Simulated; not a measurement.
# V: the effect of target pressure

The system is V.

```xyz
1
Lattice="-1.5144 1.5144 1.5144 1.5144 -1.5144 1.5144 1.5144 1.5144 -1.5144" Properties=species:S:1:pos:R:3 pbc="T T T"
V     0.0000    0.0000    0.0000
```

Alike in all runs:

```yaml
Program: an electronic-structure code
Task: relaxation of cell and atoms
Functional: PBEsol
Potentials_or_basis: all-electron LAPW, scalar-relativistic
Basis_error_allowed: 0.001 eV/atom
k_mesh: 12 × 12 × 12
Occupations: fermi-dirac, width 0.05 eV
Spin: collinear spin, ferromagnetic start
Starting_moments: "[2.0] μB"
```

Each run relaxes the cell or the atoms first.

Problem. One run gave: relaxed volume 12.33 Å³/atom. Which target pressure did it use?
A. 10 GPa
B. 0 GPa
C. 30 GPa
D. 20 GPa
E. 5 GPa

Solution. A.

| target pressure | relaxed volume (Å³/atom) |
| --- | --- |
| 0 GPa | 12.94 |
| 5 GPa | 12.62 |
| 10 GPa | 12.33 |
| 20 GPa | 11.83 |
| 30 GPa | 11.42 |

Caveats: the starting moments weren't kept; the volume moved by over 15 % (some runs).

Runs at the PBE level aren't shown here.

Cost: 5 timed runs behind this (PBEsol cell relaxation) took 5.9 to 7.5 s of wall time each (median 6.4 s), on 2 threads of AMD EPYC 9R45 (Zen 5). The hosts were shared, so the times are rough. The program was a development build.
